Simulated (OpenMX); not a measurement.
# Al4Ag3 in OpenMX: reference runs

Aim: a first look at Al4Ag3 with PBE, on the cell as given.

All numbers are computed with OpenMX 3.8.5; they aren't measurements. Logs are shortened: lines on timing, memory, paths and dates and some standing lists are left out, and cuts for length are marked.

**1. The cell of the first run**

The cell holds a slab with vacuum, 7 atoms: a = 2.926 Å, b = 2.926 Å, c = 28.283 Å, α = 90.00°, β = 90.00°, γ = 120.00°.

**2. Single point, PBE (the (0 0 1) slab of AlAg, cut from the database cell, not relaxed)**

The input, Al4Ag3.dat:

```
System.CurrrentDirectory             ./
System.Name                          Al4Ag3
DATA.PATH                            ./DFT_DATA13
level.of.stdout                      1
level.of.fileout                     1
Species.Number                       3
<Definition.of.Atomic.Species
  Al  Al7.0-s2p2d1           Al_PBE13
  Ag  Ag7.0-s3p2d2           Ag_PBE13
  E   H7.0-s2p1              E
Definition.of.Atomic.Species>

Atoms.Number                         9
Atoms.SpeciesAndCoordinates.Unit     FRAC
<Atoms.SpeciesAndCoordinates
    1  Al    0.0000000000    0.0000000000    0.2651787120   1.500  1.500
    2  Ag    0.6666666700    0.3333333400    0.3434524747   8.500  8.500
    3  Al    0.0000000000    0.0000000000    0.4217262373   1.500  1.500
    4  Ag    0.6666666700    0.3333333400    0.5000000000   8.500  8.500
    5  Al    0.0000000000    0.0000000000    0.5782737627   1.500  1.500
    6  Ag    0.6666666700    0.3333333400    0.6565475253   8.500  8.500
    7  Al    0.0000000000    0.0000000000    0.7348212880   1.500  1.500
    8  E     0.0000000000    0.0000000000    0.8126070435   0.000  0.000
    9  E     0.0000000000    0.0000000000    0.1873929565   0.000  0.000
Atoms.SpeciesAndCoordinates>

Atoms.UnitVectors.Unit               Ang
<Atoms.UnitVectors
     2.9263865524    0.0000000000    0.0000000000
    -1.4631932762    2.5343250957    0.0000000000
     0.0000000000    0.0000000000   28.2828132900
Atoms.UnitVectors>

scf.XcType                           GGA-PBE
scf.SpinPolarization                 off
scf.ElectronicTemperature            580.226
scf.energycutoff                     400.0
scf.maxIter                          100
scf.EigenvalueSolver                 band
scf.Kgrid                            11 11 1
scf.Mixing.Type                      rmm-diisk
scf.Init.Mixing.Weight               0.05
scf.Min.Mixing.Weight                0.001
scf.Max.Mixing.Weight                0.3
scf.Mixing.History                   25
scf.Mixing.StartPulay                8
scf.criterion                        1.0e-8
MD.Type                              nomd
```

Potentials or basis: OpenMX 2013 PBE set, Al7.0-s2p2d1, Ag7.0-s3p2d2, grid cutoff 400 Ry.

On the command line:

```console
openmx Al4Ag3.dat -nt 1 > Al4Ag3.std
```

Al4Ag3.out:

```text
Required cutoff energy (Ryd) for 3D-grids = 400.0000
      Used cutoff energy (Ryd) for 3D-grids = 387.2754, 387.2754, 406.4855
  Num. of grids of a-, b-, and c-axes = 30, 30, 343

  Num.Grid1.    30
  Num.Grid2.    30
  Num.Grid3.   343

  Cell_Volume =   1415.510614625557 (Bohr^3)
  GridVol     =      0.004585392338 (Bohr^3)
  Cell vectors (bohr) of the grid cell (gtv)
    gtv_a =  0.184335624023,  0.000000000000,  0.000000000000
    gtv_b = -0.092167812012,  0.159639333228,  0.000000000000
    gtv_c =  0.000000000000,  0.000000000000,  0.155821479021
    |gtv_a| =  0.184335624023
    |gtv_b| =  0.184335624025
    |gtv_c| =  0.155821479021

***********************************************************

***********************************************************
                  SCF history at MD= 1
***********************************************************

   SCF=   1  NormRD=  1.000000000000  Uele= -51.993642390452
   SCF=   2  NormRD=  2.324313274622  Uele= -53.354652544897
   SCF=   3  NormRD=  2.283740502452  Uele= -53.386928332715
   SCF=   4  NormRD=  1.179902679585  Uele= -54.308854790404
   SCF=   5  NormRD=  0.611879415798  Uele= -54.949942569190
   SCF=   6  NormRD=  0.419508759555  Uele= -55.187520366026
   SCF=   7  NormRD=  0.308081721437  Uele= -55.262399044212
   SCF=   8  NormRD=  0.231923372951  Uele= -55.291840161858
   SCF=   9  NormRD=  0.373614528742  Uele= -55.076125648101
   SCF=  10  NormRD=  0.259919107923  Uele= -55.306149784679
[... 5 lines left out ...]
   SCF=  16  NormRD=  0.000519658447  Uele= -55.218621536056
   SCF=  17  NormRD=  0.000112442077  Uele= -55.218394257283
   SCF=  18  NormRD=  0.000039085120  Uele= -55.218409982091
   SCF=  19  NormRD=  0.000029096149  Uele= -55.218410634387
   SCF=  20  NormRD=  0.000006789770  Uele= -55.218411684823
   SCF=  21  NormRD=  0.000001149199  Uele= -55.218412075337
   SCF=  22  NormRD=  0.000000907504  Uele= -55.218411953154
   SCF=  23  NormRD=  0.000000223491  Uele= -55.218411842608
   SCF=  24  NormRD=  0.000000032426  Uele= -55.218411905177
   SCF=  25  NormRD=  0.000000013949  Uele= -55.218411909238

***********************************************************
        Total energy (Hartree) at MD = 1
***********************************************************

  Uele.        -55.218411909238

  Ukin.        152.602069992930
  UH0.       -3054.595086278318
  UH1.           0.033174906151
  Una.        -115.849567482704
  Unl.         -35.518378425313
  Uxc0.        -26.163284438647
  Uxc1.        -26.163284438647
  Ucore.      2753.962395599222
  Uhub.          0.000000000000
  Ucs.           0.000000000000
  Uzs.           0.000000000000
  Uzo.           0.000000000000
  Uef.           0.000000000000
  UvdW           0.000000000000
  Utot.       -351.691960565326

  Note:
[... 19 lines left out ...]
  (see also PRB 72, 045121(2005) for the energy contributions)

  Chemical potential (Hartree)      -0.150264424163

***********************************************************
           Eigenvalues (Hartree) of SCF KS-eq.
***********************************************************

   Chemical Potential (Hatree) =  -0.15026442416303
   Number of States            =  62.99999999999991
   Eigenvalues
              Up-spin           Down-spin

   kloop=0
   k1=  -0.45454 k2=  -0.45455 k3=   0.00000

    1   -2.22878979899785  -2.22878979899785
    2   -2.22696205057630  -2.22696205057630
    3   -2.22511397295389  -2.22511397295389
    4   -2.22511312029192  -2.22511312029192
    5   -2.22441263060697  -2.22441263060697
    6   -2.22441001594345  -2.22441001594345
[... 31 lines left out ...]
   38   -0.01883320588760  -0.01883320588760
   39   -0.01561671401840  -0.01561671401840
   [... 80 higher levels ...]

   kloop=1
   k1=  -0.45454 k2=  -0.36364 k3=   0.00000

    1   -2.22883530856383  -2.22883530856383
    2   -2.22673308948498  -2.22673308948498
    3   -2.22516121488907  -2.22516121488907
    4   -2.22516027548679  -2.22516027548679
    5   -2.22479504230745  -2.22479504230745
    6   -2.22418245294515  -2.22418245294515
[... 31 lines left out ...]
   38   -0.04362451656821  -0.04362451656821
   39   -0.03057855097575  -0.03057855097575
   [... 80 higher levels ...]

   [... 58 further k-points ...]

   kloop=60
   k1=   0.00000 k2=  -0.00000 k3=   0.00000

    1   -2.22901543080463  -2.22901543080463
    2   -2.22533796300741  -2.22533796300741
    3   -2.22533042930731  -2.22533042930731
    4   -2.22301854483800  -2.22301854483800
    5   -2.22298708921077  -2.22298708921077
    6   -2.22046060705629  -2.22046060705629
[... 31 lines left out ...]
   38    0.17062291295138   0.17062291295138
   39    0.26917136594577   0.26917136594577
   [... 80 higher levels ...]

***********************************************************
                   Mulliken populations
***********************************************************

  Total spin moment (muB)   0.000000000

                    Up spin      Down spin     Sum           Diff
      1   Al      1.475140715  1.475140715   2.950281431   0.000000000
      2   Ag      8.509171145  8.509171145  17.018342291   0.000000000
      3   Al      1.503862741  1.503862741   3.007725483   0.000000000
      4   Ag      8.496201864  8.496201864  16.992403729   0.000000000
      5   Al      1.503862741  1.503862741   3.007725483   0.000000000
      6   Ag      8.509171145  8.509171145  17.018342291   0.000000000
      7   Al      1.475140715  1.475140715   2.950281430   0.000000000
      8    E      0.013724466  0.013724466   0.027448932   0.000000000
      9    E      0.013724466  0.013724466   0.027448932   0.000000000

 Sum of MulP: up   =    31.50000 down          =    31.50000
              total=    63.00000 ideal(neutral)=    63.00000

  Decomposed Mulliken populations

    1   Al          Up spin      Down spin     Sum           Diff
            multiple
  s           0    0.605871266  0.605871266   1.211742531   0.000000000
   sum over m      0.605871266  0.605871266   1.211742531   0.000000000
  s           1   -0.004403969 -0.004403969  -0.008807939   0.000000000
   sum over m     -0.004403969 -0.004403969  -0.008807939   0.000000000
   sum over m+mul  0.601467296  0.601467296   1.202934592   0.000000000
  px          0    0.251406060  0.251406060   0.502812120   0.000000000
  py          0    0.251458163  0.251458163   0.502916327   0.000000000
  pz          0    0.265843763  0.265843763   0.531687525   0.000000000
   sum over m      0.768707986  0.768707986   1.537415972   0.000000000
  px          1   -0.008719975 -0.008719975  -0.017439950   0.000000000
  py          1   -0.008711801 -0.008711801  -0.017423602   0.000000000
  pz          1   -0.005932925 -0.005932925  -0.011865851   0.000000000
   sum over m     -0.023364701 -0.023364701  -0.046729403   0.000000000
   sum over m+mul  0.745343285  0.745343285   1.490686569   0.000000000
  d3z^2-r^2   0    0.020463778  0.020463778   0.040927556   0.000000000
  dx^2-y^2    0    0.034189284  0.034189284   0.068378568   0.000000000
  dxy         0    0.034192648  0.034192648   0.068385296   0.000000000
  dxz         0    0.019740674  0.019740674   0.039481348   0.000000000
  dyz         0    0.019743751  0.019743751   0.039487502   0.000000000
   sum over m      0.128330135  0.128330135   0.256660269   0.000000000
   sum over m+mul  0.128330135  0.128330135   0.256660269   0.000000000

    2   Ag          Up spin      Down spin     Sum           Diff
            multiple
  s           0    0.371250645  0.371250645   0.742501290   0.000000000
   sum over m      0.371250645  0.371250645   0.742501290   0.000000000
  s           1    0.001092507  0.001092507   0.002185015   0.000000000
   sum over m      0.001092507  0.001092507   0.002185015   0.000000000
  s           2    0.001548831  0.001548831   0.003097663   0.000000000
   sum over m      0.001548831  0.001548831   0.003097663   0.000000000
   sum over m+mul  0.373891984  0.373891984   0.747783967   0.000000000
  px          0    0.998799849  0.998799849   1.997599699   0.000000000
  py          0    0.998803291  0.998803291   1.997606583   0.000000000
  pz          0    0.998721136  0.998721136   1.997442272   0.000000000
   sum over m      2.996324277  2.996324277   5.992648553   0.000000000
  px          1    0.091560011  0.091560011   0.183120022   0.000000000
  py          1    0.091690223  0.091690223   0.183380447   0.000000000
  pz          1    0.100556495  0.100556495   0.201112991   0.000000000
   sum over m      0.283806730  0.283806730   0.567613460   0.000000000
[... 151 lines left out ...]
    8    E          Up spin      Down spin     Sum           Diff
            multiple
  s           0    0.009673137  0.009673137   0.019346275   0.000000000
   sum over m      0.009673137  0.009673137   0.019346275   0.000000000
  s           1    0.004180359  0.004180359   0.008360718   0.000000000
   sum over m      0.004180359  0.004180359   0.008360718   0.000000000
   sum over m+mul  0.013853496  0.013853496   0.027706993   0.000000000
  px          0    0.001482252  0.001482252   0.002964504   0.000000000
  py          0    0.001480191  0.001480191   0.002960382   0.000000000
  pz          0   -0.003091474 -0.003091474  -0.006182947   0.000000000
   sum over m     -0.000129030 -0.000129030  -0.000258061   0.000000000
   sum over m+mul -0.000129030 -0.000129030  -0.000258061   0.000000000

    9    E          Up spin      Down spin     Sum           Diff
            multiple
  s           0    0.009673137  0.009673137   0.019346275   0.000000000
   sum over m      0.009673137  0.009673137   0.019346275   0.000000000
  s           1    0.004180359  0.004180359   0.008360718   0.000000000
   sum over m      0.004180359  0.004180359   0.008360718   0.000000000
   sum over m+mul  0.013853496  0.013853496   0.027706993   0.000000000
  px          0    0.001482252  0.001482252   0.002964504   0.000000000
  py          0    0.001480191  0.001480191   0.002960382   0.000000000
  pz          0   -0.003091474 -0.003091474  -0.006182947   0.000000000
   sum over m     -0.000129030 -0.000129030  -0.000258061   0.000000000
   sum over m+mul -0.000129030 -0.000129030  -0.000258061   0.000000000

***********************************************************
       xyz-coordinates (Ang) and forces (Hartree/Bohr)
***********************************************************

<coordinates.forces
  9
    1    Al     0.00000   0.00000   7.50000   0.000016523088 -0.000010674560 -0.011393229558
    2    Ag     1.46319   0.84478   9.71380  -0.000031430577  0.000020352013  0.005506508674
    3    Al     0.00000   0.00000  11.92760   0.000031733859 -0.000020509847  0.001161974932
    4    Ag     1.46319   0.84478  14.14141  -0.000032577982  0.000020978780  0.000000000035
    5    Al     0.00000   0.00000  16.35521   0.000031733859 -0.000020509846 -0.001161974951
    6    Ag     1.46319   0.84478  18.56901  -0.000031430577  0.000020352026 -0.005506508476
    7    Al     0.00000   0.00000  20.78281   0.000016523088 -0.000010674560  0.011393229401
    8     E     0.00000   0.00000  22.98281  -0.000000487848  0.000000282409  0.000099154184
    9     E     0.00000   0.00000   5.30000  -0.000000487848  0.000000282409 -0.000099154183
coordinates.forces>

***********************************************************
       Fractional coordinates of the final structure
***********************************************************

     1     Al     0.00000000000000   0.00000000000000   0.26517871200000
     2     Ag     0.66666667000000   0.33333334000000   0.34345247470000
     3     Al     0.00000000000000   0.00000000000000   0.42172623730000
     4     Ag     0.66666667000000   0.33333334000000   0.50000000000000
     5     Al     0.00000000000000   0.00000000000000   0.57827376270000
     6     Ag     0.66666667000000   0.33333334000000   0.65654752530000
     7     Al     0.00000000000000   0.00000000000000   0.73482128800000
     8      E     0.00000000000000   0.00000000000000   0.81260704350000
     9      E     0.00000000000000   0.00000000000000   0.18739295650000
```

Run time: 4.3 min. Hardware: 1 thread of Arm Neoverse V2, shared host; peak memory 1.6 GiB.

What came out:

* Free energy: -9570.0546 eV
* Largest force: 0.586 eV/Å
* Band gap on the k mesh: none (metal or under the smearing width)
* Mulliken charges: Al +0.05, -0.01; Ag -0.02, +0.01 e
* Work function: 4.29 eV

Forces in eV/Å, atoms in the order of the input:
```
Al   0.001 -0.001 -0.586
Ag  -0.002  0.001  0.283
Al   0.002 -0.001  0.060
Ag  -0.002  0.001  0.000
Al   0.002 -0.001 -0.060
Ag  -0.002  0.001 -0.283
Al   0.001 -0.001  0.586
```

Levels at points of the mesh, in eV from the Fermi level:
| k point | band 28 | band 29 | band 30 | band 31 | band 32 | band 33 | band 34 | band 35 | band 36 | band 37 |
| --- | --- | --- | --- | --- | --- | --- | --- | --- | --- | --- |
| (0.00, 0.00, 0.00) | -4.76 | -4.76 | -4.52 | -2.93 | -2.31 | 1.33 | 2.92 | 4.23 | 5.55 | 8.02 |

Caveat: Mulliken charges move with the basis; the basis of atomic orbitals isn't converged, which shifts pressures, moduli and gaps.
